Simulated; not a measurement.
# How YTe stores the work of compression

Theory: DFT PBEsol, scalar-relativistic, plane waves, PAW. Settings: 420 eV cutoff, 12×12×12 k-mesh, Gaussian smearing of 0.10 eV, no spin polarisation.

Reference structure (relaxed):

```
CELL_PARAMETERS angstrom
0.00000 3.03980 3.03980
3.03980 0.00000 3.03980
3.03980 3.03980 0.00000
ATOMIC_POSITIONS crystal
Y 0.00000 0.00000 0.00000
Te 0.50000 0.50000 0.50000
```

Cell and atoms were relaxed at each target pressure within the start's symmetry (Fm-3m), at zero temperature; other phases can be more stable under pressure. H = E + PV with P the target; E is the free energy at the smearing used, whose derivative the pressure is, per atom and counted from zero pressure. The mesh named is that at zero pressure; some other pressures ran on another.

A cell with an odd number of electrons and no spin polarisation is a metal by construction and may be lower with spin.

| P (GPa) | V (Å³/atom) | E − E0 (meV) | H − H0 (meV) |
| --- | --- | --- | --- |
| 0 | 28.089 | 0.0 | 0.0 |
| 3 | 26.994 | 9.8 | 515.3 |
| 8 | 25.551 | 58.2 | 1334.0 |
| 15 | 24.038 | 165.1 | 2415.6 |
| 30 | 21.803 | 474.7 | 4557.1 |
| 60 | 19.107 | 1208.2 | 8363.7 |

**Question.** Thermodynamics gives dH/dP = V along a relaxed path. Integrate V over P by the trapezoid rule and compare with the computed enthalpies.

**Answer.** With 1 eV/Å³ = 160.22 GPa, each step adds the mean volume times ΔP / 160.22:
```tsv
P (GPa)	∫V dP (meV)	H − H0 (meV)	difference (meV)
3	515.7	515.3	0.4
8	1335.6	1334.0	1.6
15	2418.9	2415.6	3.3
30	4564.7	4557.1	7.6
60	8394.8	8363.7	31.1
```

V(P) curves upward, so the trapezoid rule runs high; integrating a smooth curve through the same points (P as a polynomial of degree 4 in ln V) puts that excess at about 34.1 meV at 60 GPa, against the 31.1 meV found. What is left comes from the shape of V(P) between points this far apart, and from the mesh, the smearing and the stress tolerance.

**Question.** At 60 GPa, how much of the enthalpy change is stored energy and how much is the PV term?

**Answer.** E rises by 1208 meV/atom and PV is 60 × 19.107 / 160.22 = 7156 meV/atom, so PV makes 86 % of ΔH. So between rival structures at high pressure a small difference in volume can outweigh the difference in energy: 1 % of this volume is worth 71.6 meV/atom at this pressure.

**Question.** What bulk modulus do the lowest pressures give?

**Answer.** From the pressures that the runs reached, -3.03 GPa (29.493 Å³) and 2.98 GPa (26.994 Å³), B = −ΔP/Δln V = 6.01 / 0.0885 = 68 GPa, a mean over that range.

Run times: 7 of the runs behind this (inputs of 2 atoms) took 13 to 24 s of wall time each (median 15 s), on one thread of Arm Neoverse V2. Of these: PBEsol cell relaxation, 15 s. Launch command: `dft run input.yaml --threads 1 --pin off --max-ram 2560MiB --backend cpu --events-out ev --progress --plain --runs-dir out`. The hosts were shared with other jobs. The program was a development build.
